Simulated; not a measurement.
## Pd$_{2}$B: strain energy, fitted

Pd$_{2}$B, Pnnm, a = 4.701 Å, b = 5.081 Å, c = 3.117 Å. The structure is a COD entry; whether it is the stable form wasn't checked. The program: PBEsol, PAW, 420 eV, Γ-centred 8×8×12 mesh on 6 atoms, Gaussian smearing 0.10 eV; no spin polarisation. Series: uniaxial strain along c, with a, b and atoms relaxed; x is the strain in per cent. y is the free energy over the unstrained cell, V0 = 12.409 Å³/atom.

| x (%) | y (meV/atom) |
| --- | --- |
| -4.5 | ? |
| -3.0 | 5.64 |
| -1.5 | 1.39 |
| 0.0 | 0.00 |
| 1.5 | 1.38 |
| 3.0 | 5.40 |
| 4.5 | 11.95 |

Fit y = c2 x² + c3 x³ to the other rows, turn c2 into a modulus, and predict the missing energy.

Least squares on the rows shown. y = 0.6125 x² − 0.004890 x³. In eV per unit strain² c2 is 6.125; this is Young's modulus along the axis (E = ½ Y V0 ε²): 2 × 6.125 × 160.2 / (12.409) = 158 GPa. At x = -4.5 the fit asked for gives 12.85 meV/atom. The run gave 12.62 meV/atom, so the fit is 0.23 meV/atom too high, 1.8 % of the span of the series, against an rms of 0.01 meV/atom on the fitted rows. The row lies outside the fitted range. With a term in x⁴ added, a fit to the same known rows predicts 12.75 meV/atom, which recovers part of the miss; the known rows don't hold the rest.

Wall time of the runs with 6 atoms in the input, where recorded: PBEsol single point, 29 s; PBEsol cell relaxation (6 runs), 2.9 to 3.6 min each. They ran on one thread of Arm Neoverse V1. This isn't a like-for-like benchmark. The hosts were shared, and the program was a development build.
